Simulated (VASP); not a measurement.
InTe:

```
CELL_PARAMETERS angstrom
0.00000 3.08000 3.08000
3.08000 0.00000 3.08000
3.08000 3.08000 0.00000
ATOMIC_POSITIONS crystal
Te 0.50000 0.50000 0.50000
In 0.00000 0.00000 0.00000
```

* Program: VASP 6.6.1
* Task: relaxation of cell and atoms
* Functional: BEEF-vdW
* Potentials or basis: VASP PAW PBE potentials, release 64 (Te, In_d)
* Cutoff: 600 eV
* k mesh: 8 × 8 × 8
* Occupations: fermi-dirac, width 0.05 eV
* Spin: no spin polarisation

At the start: pressure 4.6 GPa; volume 29.22 Å³/atom.

Task: How do energy, volume and symmetry change on relaxing?

Result: Over 6 steps the energy falls by 41.3 meV/atom and the volume is 32.46 Å³/atom (+11.1 %); space group Fm-3m (No. 225, to 0.05 Å).

Step by step:
```tsv
step	energy change (eV)	largest force (eV/Å)	pressure (GPa)	volume (Å³)
1	0.0000	0.0000	4.61	58.44
2	-0.0807	0.0000	-0.57	65.84
3	-0.0826	0.0000	0.51	64.72
4	-0.0822	0.0000	-0.14	65.25
5	-0.0824	0.0000	-0.15	65.11
6	-0.0825	0.0000	-0.02	64.92
```

Final structure:
```xyz
2
Lattice="0.0000 3.1899 3.1899 3.1899 0.0000 3.1899 3.1899 3.1899 0.0000" Properties=species:S:1:pos:R:3 pbc="T T T"
Te    3.1899    3.1899    3.1899
In    0.0000    0.0000    0.0000
```

Caveat: the PAW data sets were made with another functional, which shifts forces and pressure a little; the volume moved by +11 % from the deposited cell, more than functionals usually miss.

The BEEF-vdW cell relaxation behind this (2 atoms in its input) needed 4.5 min (wall time) on one MPI rank of AMD EPYC 9R45 (Zen 5). Launch command: `mpirun -np 1 vasp_std > vasp.out`. The host was shared with other jobs, which can slow a run.
